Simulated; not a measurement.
I need a calculation of the dielectric tensor and Born charges of Cs2Se, space group P-3m1. Use the program through its Python package. Use: LDA, PAW, the default cutoff (420 eV here), 3×3×3 k-points, fixed occupations.

```xyz
3
Lattice="5.5050 0.0000 0.0000 -2.7525 4.7675 0.0000 0.0000 0.0000 6.6264" Properties=species:S:1:pos:R:3 pbc="T T T"
Cs    2.7525    1.5892    5.0426
Cs    0.0000    3.1783    1.5838
Se    0.0000    0.0000    0.0000
```

`eps.py`
```python
'''High-frequency dielectric tensor and Born charges of Cs2Se.'''

import dft as az
import numpy as np


def main() -> None:
    lattice = az.Lattice.of(
        (5.505007, 0.0, 0.0),
        (-2.752503, 4.767476, 0.0),
        (0.0, 0.0, 6.626414),
    )
    sites = [
        ('Cs', (2 / 3, 1 / 3, 0.760981)),
        ('Cs', (1 / 3, 2 / 3, 0.239019)),
        ('Se', (0.0, 0.0, 0.0)),
    ]
    system = az.Crystal(lattice=lattice)
    for symbol, position in sites:
        system = system.atom(symbol, position)

    # an insulator: whole occupations
    setup = (
        system.calculation()
        .functional('lda')
        .kpoints(3, 3, 3)
        .scf(tolerance=1e-07)
        .occupations('fixed')
        .dielectric()
    )
    done = setup.run()
    response = done.dielectric
    eps = np.asarray(response.eps_inf)

    values = np.linalg.eigvalsh(eps)
    print('principal values of eps_inf:', np.round(values, 3))
    print('refractive indices:', np.round(np.sqrt(values), 3))
    for site, z in zip(done.lattice.sites, response.zstar_e):
        print(f'{site.symbol:2s} Z* trace/3 = {np.trace(z) / 3:+.3f} e')
    print(f'charge neutrality missed by {response.zstar_sum_residual_pre_e:.4f} e before the sum rule')


if __name__ == '__main__':
    main()
```

`python eps.py` gives:
```text
DeckWarning: basis.ecutwfc = 420 eV, auto-derived from the records' recommended cutoffs: set by Cs (normal level)
principal values of eps_inf: [3.397 3.955 3.955]
refractive indices: [1.843 1.989 1.989]
Cs Z* trace/3 = +1.064 e
Cs Z* trace/3 = +1.064 e
Se Z* trace/3 = -2.128 e
charge neutrality missed by 0.0030 e before the sum rule
```
(Warnings from the package without file and line.)

With fixed filling the reported Fermi level is the top filled level among the k-points of the SCF. Averages over directions belong to no single polarisation, least of all in layered crystals. Pressure is positive in compression. This cell is a computed structure, which may not be the phase found in nature. This is the electronic (clamped-ion) response; a semilocal gap that is too small tends to raise it. The typed mesh is that of the SCF; the response is solved on denser meshes that the run picks. Wall time of the script: 3.3 min on 1 thread of Intel(R) Xeon(R) Processor @ 2.50GHz (Skylake/Cascade Lake) (shared host), peak memory 1.1 GiB.

(Lines on the test bed's own set-up are left out of the output.)
